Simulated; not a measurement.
# Sb2Te4Pb: gaps at several levels of theory, part 3 of 4

Aim: the gap, band edges and levels at named points of Sb2Te4Pb.

DFT PBEsol, scalar-relativistic, plane waves, PAW. Earlier steps stand in the parts before. Steps at another level of theory say so in their titles or inputs.

## (4) Band edges over the whole zone

File input.yaml:

```yaml
crystal:
  lattice:
    - [2.1732355224, 1.2547181139, 13.6993026954]
    - [-2.1732355224, 1.2547181139, 13.6993026954]
    - [0.0, -2.5094362277, 13.6993026954]
  atoms:
    - { symbol: Sb, position: [0.4282530365, 0.4282530365, 0.4282530365] }
    - { symbol: Sb, position: [0.5717469635, 0.5717469635, 0.5717469635] }
    - { symbol: Te, position: [0.2851263144, 0.2851263144, 0.2851263144] }
    - { symbol: Te, position: [0.864920639, 0.864920639, 0.864920639] }
    - { symbol: Te, position: [0.135079361, 0.135079361, 0.135079361] }
    - { symbol: Te, position: [0.7148736856, 0.7148736856, 0.7148736856] }
    - { symbol: Pb, position: [0.0, 0.0, 0.0] }
basis:
  ecutwfc: 420
kpoints:
  mp_grid: { grid: [9, 9, 9] }
  band_path: { path: [VBM, CBM], npoints: 2 }
hamiltonian:
  xc: pbesol
scf:
  occupations: { method: gaussian, width: 0.02 }
output:
  forces: true
  stress: true
  eigenvalues: true
```

Run with:

```bash
$ dft run input.yaml --threads 4 --pin off --max-ram 10240MiB --backend cpu --events-out ev --progress --plain --runs-dir out
```

What it wrote, shortened:

```text
Warning: RAYON_NUM_THREADS=4 ignored (pool sized by the plan → 4); use --threads N
[...]
Pseudopotentials: kind: paw
Pseudopotential: Sb, paw, valence charge 15, recommended cutoff 420 eV (normal), Sb.paw
Pseudopotential: Te, paw, valence charge 16, recommended cutoff 420 eV (normal), Te.paw
Pseudopotential: Pb, paw, valence charge 14, recommended cutoff 420 eV (normal), Pb.paw
Functional definition: PBEsol
[...]
Crystal: 7 atoms, lattice volume = 224.131 Å³
[...]
  atom   4  Te    -0.00000000     0.00000000     0.00116134
  atom   5  Te     0.00000000    -0.00000000    -0.00116134
  atom   6  Te     0.00000000    -0.00000000    -0.00068212
  atom   7  Pb     0.00000000     0.00000000    -0.00000000
[...]
--- Stress (GPa, compression-positive) ---
        0.000356       0.000000       0.000000
        0.000000       0.000356      -0.000000
        0.000000      -0.000000      -0.003673
  P = ⅓ Tr σ = -0.0010 GPa (-0.010 kbar)
--- Band table (eV; the first three rows and the last of 85) ---
[...]
```

Wall time 31 s (4 threads of AMD EPYC 7R13 (Zen 3), shared host); peak memory 1.2 GiB.

## (5) The run at PBEsol on the hybrid's mesh

input.yaml: that of step 4 with these lines changed.

```diff
@@ -16,4 +16,14 @@
 kpoints:
-  mp_grid: { grid: [9, 9, 9] }
-  band_path: { path: [VBM, CBM], npoints: 2 }
+  mp_grid: { grid: [6, 6, 6] }
+  band_path:
+    path:
+      - [0.0, 0.0, 0.0]
+      - [0.5, 0.5, 0.5]
+      - [0.827740857, 0.172259143, 0.5]
+      - [0.5, -0.172259143, 0.172259143]
+      - [0.5, 0.0, 0.0]
+      - [0.3361295715, -0.3361295715, 0.0]
+      - [0.6638704285, 0.0, 0.3361295715]
+      - [0.5, 0.0, 0.5]
+    npoints: 1
 hamiltonian:
@@ -22,2 +32,3 @@
   occupations: { method: gaussian, width: 0.02 }
+  n_extra_bands: 6
 output:
```

Run with:

```bash
$ dft run input.yaml --threads 4 --pin off --max-ram 10240MiB --backend cpu --events-out ev --progress --plain --runs-dir out
```

What it wrote:

```text
Warning: RAYON_NUM_THREADS=4 ignored (pool sized by the plan → 4); use --threads N
basis.fft_grid_basis auto: the FFT boxes are laid along the combinations [[1, 0, -1], [0, 1, -1], [0, 0, 1]] of the cell's own vectors, 4.346, 4.346 and 13.927 Å long. The dense box has 30×30×96 points. Along the cell's own vectors, as sized, it would have 96×96×96, 10.24 times as many. Of the 12 symmetry operations that the crystal satisfies within crystal.symmetry.tolerance (time reversal apart; of a slab, those that keep its plane) the dense box along the cell's own vectors carries 12, and the one as laid loses 8 of those. basis.fft_grid_basis: typed keeps the cell's own vectors: state it where this run's energies or levels are differenced outside the engine with another run's, or held beside a run that keeps those vectors.
scf.n_extra_bands = 6 over 54 filled bands (N_el = 108.0): the run solves 60 bands
[... 8 set-up lines as earlier in the session ...]
Crystal: 7 atoms, lattice volume = 224.131 Å³
Basis set: ecut = 420 eV, 4425 PW (Γ), FFT grids on a1−a3, a2−a3, a3, exchange–correlation on 60×60×192 points (8 copies of the dense FFT grid, shifted against one another)
Bands: 60, of which v1, the nominal top of the filled ones, is band 54 counted from 1 (53 counted from 0)
[... 1 set-up line as earlier in the session ...]
Space group: R-3m (ITA 166), of the structure as read, at distance tolerance 6.1e-5 Å
k-points: 32 of 216
[... 13 set-up lines as earlier in the session ...]
SCF iter   1: F=—  HF=-52178.473024 eV  |F-HF|=—  |Δ(HF+E_count)|=         —  Δρ=2.22e-3  dr2=3.01e-2  ethr=1.77e-3  ⟨swp⟩=6.8  Hψ=7490  notcnv=0
preconditioner: auto → Resta (q_TF=auto, 2.416 Å⁻¹)  ε∞=4.2  [insulator: Δε(μ)=0.077 eV  Ē_g=9.628 eV  σ=0.020 eV  W_gap=0.99  n_scr=58 (ndim 8)  ℏωp=17.2 eV  f_vac=0.012  D(μ)=0.01/eV (n_scr^D=0)  ε∞_Penn≈4.2]
SCF iter   2: F=—  HF=-52178.464669 eV  |F-HF|=—  |Δ(HF+E_count)|=   8.35e-3  Δρ=1.39e-3  dr2=2.15e-2  ethr=2.79e-5  ⟨swp⟩=3.0  Hψ=3291  notcnv=0  defer=42
SCF iter   3: F=—  HF=-52178.463263 eV  |F-HF|=—  |Δ(HF+E_count)|=   1.41e-3  Δρ=7.69e-4  dr2=4.85e-3  ethr=1.99e-5  ⟨swp⟩=2.2  Hψ=2300  notcnv=0  defer=42
SCF iter   4: F=—  HF=-52178.462994 eV  |F-HF|=—  |Δ(HF+E_count)|=   2.70e-4  Δρ=3.47e-4  dr2=9.03e-4  ethr=4.49e-6  ⟨swp⟩=1.7  Hψ=1913  notcnv=0  defer=42
SCF iter   5: F=—  HF=-52178.462971 eV  |F-HF|=—  |Δ(HF+E_count)|=   2.27e-5  Δρ=1.11e-4  dr2=7.70e-5  ethr=8.36e-7  ⟨swp⟩=2.0  Hψ=1952  notcnv=0  defer=42
SCF iter   6: F=—  HF=-52178.463074 eV  |F-HF|=—  |Δ(HF+E_count)|=   1.03e-4  Δρ=1.93e-5  dr2=1.24e-6  ethr=7.13e-8  ⟨swp⟩=2.0  Hψ=2271  notcnv=0  defer=42
SCF iter   7: F=-52178.463075 eV  HF=-52178.463075 eV  |F-HF|=1.54e-8  |Δ(HF+E_count)|=   5.70e-7  Δρ=5.58e-6  dr2=9.31e-8  ethr=9.26e-11  ⟨swp⟩=9.1  Hψ=11002  notcnv=0
SCF 1 converged in 7 iterations: F = -52178.463075 eV  dr2 = 9.31e-8
NSCF: frozen V_eff on 8 k-points
SCF converged after 7 iterations
Free energy (F): -52178.463075 eV
Harris-Foulkes:  -52178.463075 eV  (|F-HF|=1.54e-8)
Internal energy: -52178.463074 eV  (E = F + TS)
E sigma→0 (E₀):  -52178.463074 eV
Entropy (-TS):   -0.000000 eV (-0.000 meV/atom)
Fermi energy:    9.502871 eV
--- Per-component energies (eV) ---
  E_band       = -1427.416847
  E_kinetic    = 1425.300372
  E_local      = -9286.888151  (includes V_loc(G=0)·N_el)
  E_nonlocal   = -153.252719
  E_hartree    = 5083.892543
  E_xc         = -988.373472
  E_vxc        = -743.532631  (∫ρ·V_xc dr)
  E_paw        = -37589.486206  (= ΣΔE_a)
  E_vpaw       = -2836.825819  (= ΣTr[D̂ρ^β])
  E_aug_tail   = -0.000631  (compensation charges beyond the density's cutoff)
  E_ewald      = -10671.879903
  E_core_change = 2.225091  (= ΣΔE_core)
  E_smearing   = -0.000000  (= −TS)
  E_closure    = -0.000000  (closes the sum)
  Σ components = -52178.463075   (vs F -52178.463075, Δ=0.00e0)
--- Forces (eV/Å), atoms counted from 1 ---
  atom   1  Sb     0.00000000    -0.00000000    -0.00999172
  atom   2  Sb     0.00000000     0.00000000     0.00999172
  atom   3  Te     0.00000000     0.00000000     0.00313344
  atom   4  Te     0.00000000     0.00000000     0.01547433
  atom   5  Te     0.00000000    -0.00000000    -0.01547433
  atom   6  Te     0.00000000    -0.00000000    -0.00313344
  atom   7  Pb     0.00000000     0.00000000    -0.00000000
  max |Σ_I F_I| component: 3.04e-18 eV/Å
--- Stress (GPa, compression-positive) ---
       -0.015722       0.000000       0.000000
        0.000000      -0.015722      -0.000000
        0.000000      -0.000000      -0.025845
  P = ⅓ Tr σ = -0.0191 GPa (-0.191 kbar)
--- Band table (eV; the first three rows and the last of 32) ---
  k-point 0: bands = ["-27.5491", "-27.5491", "-27.5469", "-27.5469", "-27.5385", "-27.5385", "-27.5338", "-27.5338", "-27.5335", "-27.5314", "-27.3013", "-27.3011", "-27.2966", "-27.2966", "-27.2964", "-27.2964", "-27.2707", "-27.2707", "-27.2707", "-27.2707", "-20.1119", "-20.1119", "-20.1119", "-20.1119", "-20.1063", "-20.1063", "-20.1060", "-20.1060", "-20.1060", "-20.1060", "-7.6447", "-7.6447", "-7.6111", "-7.6059", "-7.6059", "-3.7459", "-3.3279", "-2.7609", "-1.8176", "0.2794", "1.9252", "2.5878", "6.9696", "7.2094", "7.2094", "7.2275", "7.3549", "7.3549", "8.0419", "8.0419", "8.0431", "8.0431", "8.4500", "9.0909", "10.0411", "10.2385", "10.2385", "10.3182", "10.3235", "10.3235"]
  k-point 1: bands = ["-27.5489", "-27.5488", "-27.5468", "-27.5464", "-27.5388", "-27.5386", "-27.5344", "-27.5336", "-27.5331", "-27.5310", "-27.3011", "-27.3009", "-27.2967", "-27.2967", "-27.2966", "-27.2965", "-27.2707", "-27.2706", "-27.2704", "-27.2703", "-20.1123", "-20.1123", "-20.1110", "-20.1110", "-20.1065", "-20.1065", "-20.1060", "-20.1060", "-20.1058", "-20.1058", "-7.6532", "-7.6379", "-7.6118", "-7.6053", "-7.6051", "-3.5039", "-3.0994", "-2.5555", "-1.6975", "0.3832", "1.5933", "2.2151", "5.6021", "6.2013", "6.4650", "6.6355", "6.8266", "6.8482", "7.5550", "7.8193", "7.9442", "8.2647", "8.7914", "9.0348", "10.0591", "10.2011", "10.4655", "11.0004", "11.1419", "11.4995"]
  k-point 2: bands = ["-27.5484", "-27.5483", "-27.5466", "-27.5453", "-27.5394", "-27.5391", "-27.5354", "-27.5333", "-27.5322", "-27.5307", "-27.3007", "-27.3006", "-27.2969", "-27.2968", "-27.2967", "-27.2965", "-27.2706", "-27.2706", "-27.2697", "-27.2696", "-20.1134", "-20.1134", "-20.1092", "-20.1092", "-20.1076", "-20.1076", "-20.1061", "-20.1061", "-20.1046", "-20.1046", "-7.6733", "-7.6289", "-7.6205", "-7.5986", "-7.5934", "-2.8249", "-2.4695", "-2.0638", "-1.4990", "0.3640", "0.6182", "1.4683", "4.5049", "4.6771", "5.7738", "6.0098", "6.1663", "6.2768", "7.0855", "7.2430", "7.6014", "7.8795", "8.0477", "8.2816", "10.6041", "10.7750", "11.0615", "11.2621", "11.3721", "11.8353"]
  k-point 31: bands = ["-27.5491", "-27.5491", "-27.5469", "-27.5469", "-27.5385", "-27.5385", "-27.5338", "-27.5338", "-27.5335", "-27.5314", "-27.3013", "-27.3011", "-27.2966", "-27.2966", "-27.2964", "-27.2964", "-27.2707", "-27.2707", "-27.2707", "-27.2707", "-20.1119", "-20.1119", "-20.1119", "-20.1119", "-20.1063", "-20.1063", "-20.1059", "-20.1059", "-20.1059", "-20.1059", "-7.6447", "-7.6447", "-7.6111", "-7.6059", "-7.6059", "-3.6539", "-3.5302", "-2.3709", "-2.1846", "0.7381", "1.2268", "2.9751", "6.5845", "7.2036", "7.2036", "7.3745", "7.3745", "7.7307", "7.8784", "7.8784", "8.1746", "8.2234", "8.2234", "9.4560", "9.5497", "9.9030", "9.9030", "10.5904", "10.7322", "10.7322"]
```

It took 6.2 s on 4 threads of AMD EPYC 7R13 (Zen 3), shared host; peak memory 0.88 GiB.

Levels at named points, in eV from the top of the last band filled by count:

| point | band 52 | band 53 | band 54 | band 55 | band 56 | band 57 |
| --- | --- | --- | --- | --- | --- | --- |
| Γ | -1.41 | -1.01 | -0.37 | 0.59 | 0.78 | 0.78 |
| T | -1.23 | -1.23 | 0.00 | 0.09 | 0.45 | 0.45 |
| H_2 | -1.44 | -1.26 | -0.75 | 0.85 | 1.42 | 1.46 |
| H_0 | -1.44 | -1.26 | -0.75 | 0.85 | 1.42 | 1.46 |
| L | -1.73 | -1.51 | -0.98 | 0.48 | 1.14 | 1.47 |
| S_0 | -1.73 | -1.01 | -0.88 | 1.01 | 1.04 | 1.94 |
| S_2 | -1.73 | -1.01 | -0.88 | 1.01 | 1.04 | 1.94 |
| F | -2.25 | -1.27 | -0.58 | 0.32 | 0.75 | 1.85 |

(Continued in part 4 of 4.)
